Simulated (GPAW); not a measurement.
Runs of GPAW 26.7.0 on Te2Mo. The structure is hexagonal, space group P6_3/mmc (No. 194). The conventional cell has a = 3.518 Å, b = 3.518 Å, c = 13.974 Å, α = 90.00°, β = 90.00°, γ = 120.00°. Te (site symmetry 3m) has 3 Mo at 2.72 Å as nearest neighbours. Around Mo (site symmetry -6m2) lie 6 Te at 2.72 Å. 

```csv
task,level,potentials or basis,U,cell,k mesh,band path,band points,eigensolver,optimizer,fmax,mesh quality,gap on the mesh (eV),pressure (GPa),relaxed volume (Å³/atom),largest force (eV/Å)
band structure,LDA+U,"the program's PAW data sets (release 1.2.1) made for this functional, pw",Mo d U = 4 eV,as given,5 × 5 × 2,"GMKGALHA,LM,KH",60,-,-,-,coarse,0.66,-3.8,-,0.38
relaxation of cell and atoms,BLYP+D4,"PAW data sets generated in the run's folder for this functional, pw",-,relaxed,5 × 5 × 2,-,-,davidson,BFGS,0.05 eV/Å,coarse,0.58,0.2,24.94,0.04
relaxation of cell and atoms,PBEsol,"PAW data sets generated in the run's folder for this functional, pw",-,relaxed,5 × 5 × 2,-,-,-,BFGS,0.01 eV/Å,coarse,(a),0.0,24.41,-
band structure,r2SCAN,"GPAW PAW data sets (gpaw-data 1.2.1), pw",-,as given,6 × 6 × 2,"GMKGALHA,LM,KH",100,-,-,-,not flagged,0.93,(b),-,0.13
```

Alike in all rows: no spin polarisation; cutoff (eV) 600; smearing fermi-dirac 0.05 eV.

Task: Estimate the missing entries.

Result: (a) 0.67; (b) 1.8.

Caveats: spin-orbit coupling is left out, which moves the levels of the heavy elements; the real-space grid changes only in steps as the cell moves (some runs); an odd mesh through Γ misses points on the zone boundary, where band edges often lie (some runs); the U is typed as a test and isn't derived for this compound (some runs); this functional lacks dispersion, which binds the layers, so the pressure and a relaxed spacing across them are unreliable (some runs); the PAW data sets were made with another functional, which shifts forces and pressure a little (some runs); the mesh misses the band edges, which the band path finds closer together (some runs).

A k mesh can miss the band edges, and the runs leave out spin-orbit coupling on Mo, Te.

Wall times with 6 atoms in the input: LDA+U band structure, 2.8 min; PBEsol cell relaxation, 5.8 min; BLYP+D4 cell relaxation, 9.2 min; r2SCAN band structure, 17 min. They ran on one thread of Arm Neoverse V1 or Intel Xeon Platinum 8488C (Sapphire Rapids). This isn't a like-for-like benchmark. The hosts were shared, so the times are rough.
